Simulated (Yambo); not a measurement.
Here is a Yambo 5.3.0 calculation.

The input optics3.in:

```
optics
chi
Chimod= "IP"
% BndsRnXd
 1 | 33 |
%
% LongDrXd
 1 | 1 | 1 |
%
% QpntsRXd
 1 | 1 |
%
% EnRngeXd
 0 | 30 | eV
%
% DmRngeXd
 0.1 | 0.1 | eV
%
ETStpsXd= 200
```

Contents of scf.in:

```
&CONTROL
  calculation = 'scf'
  prefix = 'pwscf'
  outdir = './tmp'
  pseudo_dir = './pseudo'
/
&SYSTEM
  ibrav = 0
  nat = 2
  ntyp = 2
  ecutwfc = 66
  nbnd = 20
  occupations = 'smearing'
  smearing = 'fd'
  degauss = 0.00367493
  force_symmorphic = .true.
/
&ELECTRONS
  conv_thr = 4d-10
  electron_maxstep = 120
  mixing_beta = 0.5
/
ATOMIC_SPECIES
Hg   200.5920 Hg.upf
S     32.0600 S.upf
CELL_PARAMETERS bohr
   0.0000000000    5.2737815282    5.2737815282
   5.2737815282    0.0000000000    5.2737815282
   5.2737815282    5.2737815282    0.0000000000
ATOMIC_POSITIONS bohr
Hg     0.0000000000    0.0000000000    0.0000000000
S      5.2737815282    5.2737815282    5.2737815282
K_POINTS automatic
12 12 12 0 0 0
```

File nscf.in:

```
&CONTROL
  calculation = 'nscf'
  prefix = 'pwscf'
  outdir = './tmp'
  pseudo_dir = './pseudo'
/
&SYSTEM
  ibrav = 0
  nat = 2
  ntyp = 2
  ecutwfc = 66
  nbnd = 33
  occupations = 'smearing'
  smearing = 'fd'
  degauss = 0.00367493
  force_symmorphic = .true.
/
&ELECTRONS
  conv_thr = 1d-08
  diago_full_acc = .true.
  diago_thr_init = 1d-06
/
ATOMIC_SPECIES
Hg   200.5920 Hg.upf
S     32.0600 S.upf
CELL_PARAMETERS bohr
   0.0000000000    5.2737815282    5.2737815282
   5.2737815282    0.0000000000    5.2737815282
   5.2737815282    5.2737815282    0.0000000000
ATOMIC_POSITIONS bohr
Hg     0.0000000000    0.0000000000    0.0000000000
S      5.2737815282    5.2737815282    5.2737815282
K_POINTS automatic
12 12 12 0 0 0
```

Potentials or basis: PseudoDojo 0.4.1 SR PBEsol standard.

Launch:

```sh
$ OMP_NUM_THREADS=1 pw.x -in scf.in > scf.out
$ OMP_NUM_THREADS=1 pw.x -in nscf.in > nscf.out
$ cd tmp/pwscf.save; p2y; mv SAVE ../..; cd ../..
$ OMP_NUM_THREADS=1 yambo
$ OMP_NUM_THREADS=1 yambo -F optics3.in -J optics3 -C optics3_out
```

(1) Estimate the band gap on the k mesh, mean-field level.

Results:

(1) none (metal or under the smearing width).

Caveat: the ground state has no gap, which makes the many-body step unreliable.

The Yambo run behind this (2 atoms in its input) took 5.4 s of wall time on one thread of Arm Neoverse V2. The host was shared with other jobs, which can slow a run. The ground-state run before it isn't counted.
